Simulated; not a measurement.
The calculation used DFT, PBEsol, PAW with the program's default frozen-core files, scalar-relativistic.

Each compound is held at the geometry listed; prototypes and MP cells needn't be known phases (conventional cell, sites, settings):

MgS: Fm-3m, a = 5.20 Å, b = 5.20 Å, c = 5.20 Å, α = 90.00°, β = 90.00°, γ = 90.00°; Mg 4a (0.000 0.000 0.000), S 4b (0.500 0.000 0.000); COD 9008672, reported; 10×10×10 k mesh, smearing 0.03 eV, no spin
BaS: Fm-3m, a = 6.39 Å, b = 6.39 Å, c = 6.39 Å, α = 90.00°, β = 90.00°, γ = 90.00°; Ba 4a (0.000 0.000 0.000), S 4b (0.500 0.000 0.000); COD 9008600, reported; 8×8×8 k mesh, smearing 0.02 eV, no spin
SnS: Fm-3m, a = 5.80 Å, b = 5.80 Å, c = 5.80 Å, α = 90.00°, β = 90.00°, γ = 90.00°; Sn 4b (0.500 0.000 0.000), S 4a (0.000 0.000 0.000); COD 1537798, reported; 9×9×9 k mesh, smearing 0.03 eV, no spin
GdS: Fm-3m, a = 5.59 Å, b = 5.59 Å, c = 5.59 Å, α = 90.00°, β = 90.00°, γ = 90.00°; Gd 4a (0.000 0.000 0.000), S 4b (0.500 0.000 0.000); MP-relaxed cell mp-510402; 10×10×10 k mesh, smearing 0.05 eV, cell moment 6.8 μB from parallel starts

Semilocal functionals without a Hubbard term describe localised f shells poorly; where the shell is localised, the real material differs.

Semilocal functionals give too small gaps and can close them; gaps under 0.4 eV may also close off the mesh.

No spin–orbit coupling, which matters for the heavy atoms here.

Q: Order by the Bader charge on S, lowest value first.
A. BaS (Fm-3m)
B. GdS (Fm-3m)
C. SnS (Fm-3m)
D. MgS (Fm-3m)

A: D (-1.67 e), B (-1.50 e), A (-1.40 e), C (-0.98 e).

Run times: 4 timed runs behind this (inputs of 2 atoms) took 10 to 20 s of wall time each, on one thread of Arm Neoverse V1 or Arm Neoverse V2 (where recorded). Some hosts were shared with other jobs. The program was a development build.
